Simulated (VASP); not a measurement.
SiO2 (Quartz), 9 atoms in the cell. The structure is trigonal, space group P3_121 (No. 152). Conventional cell: a = 4.862 Å, b = 4.862 Å, c = 5.365 Å, α = 90.00°, β = 90.00°, γ = 120.00°. Si (site symmetry 2) is surrounded by 4 O at 1.61 Å. O (site symmetry 1) is surrounded by 2 Si at 1.61 Å. 

| Quantity | Value |
| --- | --- |
| Program | VASP 6.6.1 |
| Task | relaxation of cell and atoms |
| Functional | LDA |
| Potentials or basis | VASP PAW LDA potentials, release 64 (Si, O) |
| Cutoff | 600 eV |
| k mesh | 6 × 6 × 5 |
| Occupations | gaussian, width 0.03 eV |
| Spin | no spin polarisation |
| Further INCAR settings | ALGO = Normal; EDIFF = 1e-07; IBRION = 2; EDIFFG = -0.005; NSW = 90; ISIF = 3 |

Potentials or basis: VASP PAW LDA potentials, release 64 (Si, O).

Run with:

```bash
$ cat potpaw_LDA.64/Si/POTCAR potpaw_LDA.64/O/POTCAR > POTCAR
$ mpirun -np 4 vasp_std > vasp.out
```

Hardware: 4 MPI ranks on Intel(R) Xeon(R) Platinum 8259CL CPU @ 2.50GHz (Skylake/Cascade Lake), on a shared host.

Estimate the wall time of this run.

Run time: 75 s on 4 MPI ranks on Intel(R) Xeon(R) Platinum 8259CL CPU @ 2.50GHz (Skylake/Cascade Lake), on a shared host, peak memory 0.25 GiB a rank. Counts: scf iterations 36, k points 27, ion steps 7.
